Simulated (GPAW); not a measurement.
# Bi2Te2Se (R-3m) in GPAW: reference runs

Aim: a first look at Bi2Te2Se with PBE, on the cell as given.

All numbers are computed with GPAW 26.7.0; they aren't measurements. Logs are shortened: lines on timing, memory, paths and dates and some standing lists are left out, and cuts for length are marked. The log counts tension as positive stress, the text compression.

## (1) Starting point

It takes space group R-3m (No. 166, trigonal). The conventional cell has a = 4.322 Å, b = 4.322 Å, c = 31.757 Å, α = 90.00°, β = 90.00°, γ = 120.00°. Bi (site symmetry 3m) has 3 Te at 3.05 Å and 3 Se at 3.11 Å as nearest neighbours. Te (site symmetry 3m) has 3 Bi at 3.05 Å as nearest neighbours. Se (site symmetry -3m) is surrounded by 6 Bi at 3.11 Å.

The cell is a database's computed one.

## (2) Single point, PBE

Contents of run.py:

```python
from ase import Atoms
from ase.dft.bandgap import bandgap
from ase.io import write
from ase.units import Bohr, GPa
from gpaw import GPAW, PW
from gpaw.elf import elf_from_dft_calculation

atoms = Atoms(['Bi', 'Bi', 'Te', 'Te', 'Se'],
              cell=[[2.1609687617, 1.2476358963, 10.5855712543],
                    [-2.1609687617, 1.2476358963, 10.5855712543],
                    [0.0, -2.4952717926, 10.5855712543]],
              scaled_positions=[[0.39172124, 0.39172124, 0.39172124],
                                [0.60827876, 0.60827876, 0.60827876],
                                [0.78040487, 0.78040487, 0.78040487],
                                [0.21959513, 0.21959513, 0.21959513],
                                [0.0, 0.0, 0.0]],
              pbc=True)

calc = GPAW(mode=PW(600),
            xc='PBE',
            kpts={'size': (7, 7, 7), 'gamma': True},
            occupations={'name': 'fermi-dirac', 'width': 0.05},
            nbands=39,
            convergence={'density': 1e-05, 'energy': 1e-05},
            maxiter=150,
            txt='gpaw.txt')
atoms.calc = calc
energy = atoms.get_potential_energy()
forces = atoms.get_forces()
stress = atoms.get_stress()
calc.write('gs.gpw')
write('result.traj', atoms)
print(f'Energy: {energy:.6f} eV')
print('Forces (eV/A):')
print(forces.round(4))
print('Stress (GPa):', (stress / GPa).round(3))
print('Fermi level:', round(calc.get_fermi_level(), 4), 'eV')
print(f'Gap: {bandgap(calc)[0]:.4f} eV, direct: {bandgap(calc, direct=True)[0]:.4f} eV')

# fields on the real-space grid
write('density.cube', atoms, data=calc.get_pseudo_density() * Bohr**3)
write('potential.cube', atoms, data=calc.get_electrostatic_potential())
write('elf.cube', atoms, data=elf_from_dft_calculation(calc).data)
```

Potentials or basis: GPAW PAW data sets (gpaw-data 1.2.1), pw.

The run is started by

```
$ OMP_NUM_THREADS=1 python run.py
```

gpaw.txt:

```text
__  _  _
 | _ |_)|_||  |
 |__||  | ||/\| - 26.7.0

Input parameters:
  mode=PW(ecut=600.0),
  convergence={'density': 1e-05, 'energy': 1e-05},
  kpts=MonkhorstPack(size=(7, 7, 7), gamma=True),
  maxiter=150,
  nbands=39,
  occupations=Occupations(name='fermi-dirac', width=0.05),
  xc=XC(name='PBE')

Diagonalizing LCAO Hamiltonian
Converting LCAO to pw mode

       Te

       Bi

       Bi

       Te

       Se

Atoms  # Å, Bohr magnetons
|   | symbol |        x |         y |         z |    initial magnetic moments |
|---|--------|----------|-----------|-----------|-----------------------------|
| 0 |     Bi | 0.000000 |  0.000000 | 12.439779 | ( 0.0000,  0.0000,  0.0000) |
| 1 |     Bi | 0.000000 |  0.000000 | 19.316934 | ( 0.0000,  0.0000,  0.0000) |
| 2 |     Te | 0.000000 | -0.000000 | 24.783094 | ( 0.0000,  0.0000,  0.0000) |
| 3 |     Te | 0.000000 | -0.000000 |  6.973620 | ( 0.0000,  0.0000,  0.0000) |
| 4 |     Se | 0.000000 |  0.000000 |  0.000000 | ( 0.0000,  0.0000,  0.0000) |

Unit cell  # Å
| periodic |         x |         y |         z |   lengths |    angles |
|----------|-----------|-----------|-----------|-----------|-----------|
|      yes |  2.160969 |  1.247636 | 10.585571 | 10.875693 | 22.921560 |
|      yes | -2.160969 |  1.247636 | 10.585571 | 10.875693 | 22.921560 |
|      yes |  0.000000 | -2.495272 | 10.585571 | 10.875693 | 22.921560 |

Number of symmetries: 12
Symmetry operations  # r_c * U_cc + t_c -> r_c
|    | kind |            matrix            |
|----|------|------------------------------|
|  0 |  E   |  1, 0, 0,  0, 1, 0,  0, 0, 1 |
|  1 |  σ   |  1, 0, 0,  0, 0, 1,  0, 1, 0 |
|  2 |  σ   |  0, 1, 0,  1, 0, 0,  0, 0, 1 |
|  3 |  C3  |  0, 1, 0,  0, 0, 1,  1, 0, 0 |
|  4 |  C3  |  0, 0, 1,  1, 0, 0,  0, 1, 0 |
|  5 |  σ   |  0, 0, 1,  0, 1, 0,  1, 0, 0 |
|  6 |  C2  |  0, 0,-1,  0,-1, 0, -1, 0, 0 |
|  7 |  S6  |  0, 0,-1, -1, 0, 0,  0,-1, 0 |
|  8 |  S6  |  0,-1, 0,  0, 0,-1, -1, 0, 0 |
|  9 |  C2  |  0,-1, 0, -1, 0, 0,  0, 0,-1 |
| 10 |  C2  | -1, 0, 0,  0, 0,-1,  0,-1, 0 |
| 11 |  i   | -1, 0, 0,  0,-1, 0,  0, 0,-1 |

BZ-sampling:
  Number of BZ points: 343
  Number of IBZ points: 44

  Monkhorst-Pack size: [7, 7, 7]
  Monkhorst-Pack shift: [0, 0, 0]

K-points  # in reciprocal-cell coordinates
|     |                                coordinates |     weight |
|-----|--------------------------------------------|------------|
|   0 | (  0.00000000,   0.00000000,   0.00000000) | 0.00291545 |
|   1 | (  0.14285714,   0.00000000,  -0.14285714) | 0.01749271 |
|   2 | (  0.14285714,   0.00000000,   0.00000000) | 0.01749271 |
|   3 | (  0.14285714,   0.14285714,  -0.14285714) | 0.01749271 |
|   4 | (  0.14285714,   0.14285714,   0.00000000) | 0.01749271 |
|   5 | (  0.14285714,   0.14285714,   0.14285714) | 0.00583090 |
|   6 | (  0.28571429,  -0.14285714,  -0.14285714) | 0.01749271 |
|   7 | (  0.28571429,   0.00000000,  -0.28571429) | 0.01749271 |
|   8 | (  0.28571429,   0.00000000,  -0.14285714) | 0.03498542 |
|   9 | (  0.28571429,   0.00000000,   0.00000000) | 0.01749271 |
| ... |                                            |            |
|  43 | (  0.42857143,   0.42857143,   0.42857143) | 0.00583090 |

Plane wave coefficients: 5751
Cutoff: 600.0 eV

Spin-components: 1 (collinear spins)
Bands:           39
Projectors:      27
Spin-degeneracy: 2
Datatype:        complex128

Parallelization:
  kpt:    1
  domain: 1
  band:   1

Density:
  Valence electrons: 48.0
  Components: 1
  Grid points: [63 63 63]
  Charge: 0.0  # |e|

Potential:
  Grid points: [63 63 63]

species:
  Bi:
    name:    Bismuth
    Z:       83.0
    valence: 15
    core:    68
    charge:  0.0  # [|e|]
    compensation charges:
      type: gauss
      rc: 0.38  # [Å]
      lmax: 2
    cutoffs:
      filter: 2.23  # [Å]
      core: 2.33  # [Å]
    projectors
    | kind |    occ | energy [eV] | rcut [Å] |
    |------|--------|-------------|----------|
    |   6s |  2.000 |     -14.385 |    1.286 |
    |   6p |  3.000 |      -4.580 |    1.275 |
    |   5d | 10.000 |     -27.119 |    1.349 |
    |    s |        |      12.827 |    1.286 |
    |    p |        |      22.631 |    1.275 |
    |    d |        |       0.093 |    1.349 |

    Using partial waves for Bi as LCAO basis

  Te:
    name:    Tellurium
    Z:       52.0
    valence: 6
    core:    46
    charge:  0.0  # [|e|]
    compensation charges:
      type: gauss
      rc: 0.36  # [Å]
      lmax: 2
    cutoffs:
      filter: 2.09  # [Å]
      core: 3.17  # [Å]
    projectors
    | kind |    occ | energy [eV] | rcut [Å] |
    |------|--------|-------------|----------|
    |   5s |  2.000 |     -15.089 |    1.180 |
    |   5p |  4.000 |      -5.955 |    1.196 |
    |    s |        |      12.123 |    1.180 |
    |    p |        |      21.256 |    1.196 |
    |    d |        |       0.000 |    1.238 |

    Using partial waves for Te as LCAO basis

  Se:
    name:    Selenium
    Z:       34.0
    valence: 6
    core:    28
    charge:  0.0  # [|e|]
    compensation charges:
      type: gauss
      rc: 0.27  # [Å]
      lmax: 2
    cutoffs:
      filter: 1.77  # [Å]
      core: 2.67  # [Å]
    projectors
    | kind |    occ | energy [eV] | rcut [Å] |
    |------|--------|-------------|----------|
    |   4s |  2.000 |     -17.277 |    0.847 |
    |   4p |  4.000 |      -6.512 |    1.005 |
    |    s |        |       9.935 |    0.847 |
    |    p |        |      20.699 |    1.005 |
    |    d |        |       0.000 |    0.847 |

    Using partial waves for Se as LCAO basis

Reference energy: -1605381.664903  # eV

eigensolver:
  PPCG
  Converge bands: occupied
  niter=2

density mixing:
  MSR1-Mixer
  Pratt-step length: 0.05
  Maximum mixing coefficient: 0.75
  Old densities: 10
  SVD Regularization: 0.005
  Good broyden scale: 1.0
  Trust region scale: 1.0
  Backstep threshold: 4.0
  History deletion threshold: 6.0
  Fourier metric: weight=20.0, sigma=0.015

occupation numbers:
  Fermi-Dirac:
    width: 0.0500  # eV

poisson solver:
  ecut: 4800.0  # eV

xc functional:
  name: PBE with 2 nearest neighbor stencil

convergence criteria:
- Maximum integral of absolute [dens]ity change: 1e-05 electrons / valence electron
- Maximum [total energy] change in last 3 cyles: 1e-05 eV / valence electron
- Maximum integral of absolute [eigenst]ate change: 4e-08 eV^2 / valence electron
maximum number of iterations: 150

SCF iterations
|iter     | |      energy | eigst |  dens |
|---------|-|-------------|-------|-------|
|iter:   1| |  -21.078093 | +0.05 |       |
|iter:   2| |  -21.038405 | -1.93 | -1.25 |
|iter:   3| |  -20.956792 | -2.42 | -1.31 |
|iter:   4| |  -20.768599 | -2.98 | -1.50 |
|iter:   5| |  -20.750553 | -3.62 | -1.84 |
|iter:   6| |  -20.751515 | -4.17 | -2.27 |
|iter:   7| |  -20.751627 | -5.40 | -3.32 |
|iter:   8| |  -20.751660c| -5.77 | -3.71 |
|iter:   9| |  -20.751661c| -6.98 | -4.47 |
|iter:  10| |  -20.751661c| -7.78c| -4.81 |
|iter:  11| |  -20.751661c| -8.10c| -5.45c|

Converged in 11 steps
Energy contributions relative to reference atoms: (reference = -1605381.664903)

Energy contributions:
  Kinetic:          58.358207
  Coulomb:         -56.784002
  Zero:             -2.707421
  External:          0.000000
  Xc:              -19.618405
  Entropy:          -0.000078
  Spinorbit:         0.000000
  ----------------------------
  Free energy:     -20.751700
  Extrapolated:    -20.751661

dipole moment: (-0.000000, -0.000000, -116.901928)  # |e|*Ang

Fermi level: 5.152
Eigenvalues  # (at kpt = [0.000, 0.000, 0.000])
| band index |      eig [eV] | occ [0-2] |
|------------|---------------|-----------|
|          0 |       -18.134 |     2.000 |
|        ... |               |           |
|         16 |         3.172 |     2.000 |
|         17 |         3.172 |     2.000 |
|         18 |         3.215 |     2.000 |
|         19 |         3.867 |     2.000 |
|         20 |         3.867 |     2.000 |
|         21 |         4.263 |     2.000 |
[... 8 lines left out ...]
|         30 |        10.763 |     0.000 |
|         31 |        11.438 |     0.000 |
|        ... |               |           |
|         38 |        13.126 |     0.000 |

Gap: 0.445 eV
Transition (v -> c):
  (s=0, k=0, n=23, [0.00, 0.00, 0.00]) -> (s=0, k=0, n=24, [0.00, 0.00, 0.00])
No difference between direct/indirect transitions

Forces  # eV/Ang
|        x |        y |        z |
|----------|----------|----------|
|  0.00000 |  0.00000 | -0.04209 |  # Bi   0
| -0.00000 |  0.00000 |  0.04209 |  # Bi   1
|  0.00000 |  0.00000 |  0.12412 |  # Te   2
|  0.00000 | -0.00000 | -0.12412 |  # Te   3
|  0.00000 |  0.00000 |  0.00000 |  # Se   4

Stress tensor  # eV/Ang^3
|         x |         y |         z |
|-----------|-----------|-----------|
| -0.004761 | -0.000000 | -0.000000 |
| -0.000000 | -0.004761 |  0.000000 |
| -0.000000 |  0.000000 | -0.004460 |

# Writing to gs.gpw (mode='')
```

Wall time 15 min (1 thread of Arm Neoverse V1, shared host); peak memory 0.76 GiB.

Results:

```yaml
Free_energy: -20.7517 eV
Pressure: 0.7 GPa
Largest_force: 0.124 eV/Å
Band_gap_on_the_k_mesh: 0.44 eV, direct
```

Forces on the atoms (eV/Å):
```
Bi   0.000  0.000 -0.042
Bi   0.000  0.000  0.042
Te   0.000  0.000  0.124
Te   0.000  0.000 -0.124
Se   0.000  0.000  0.000
```

Levels at points of the mesh, in eV from the valence-band top:
| k point | band 20 | band 21 | band 22 | band 23 | band 24 | band 25 | band 26 | band 27 | band 28 | band 29 |
| --- | --- | --- | --- | --- | --- | --- | --- | --- | --- | --- |
| (0.00, 0.00, 0.00) | -1.05 | -1.05 | -0.65 | -0.65 | 0.00 | 0.44 | 1.37 | 1.37 | 2.19 | 2.54 |

Caveat: spin-orbit coupling is left out, which as a rule narrows the gap of such compounds by several tenths of an eV; an odd mesh through Γ misses points on the zone boundary, where band edges often lie; the program warned that so skewed a cell can give wrong results.
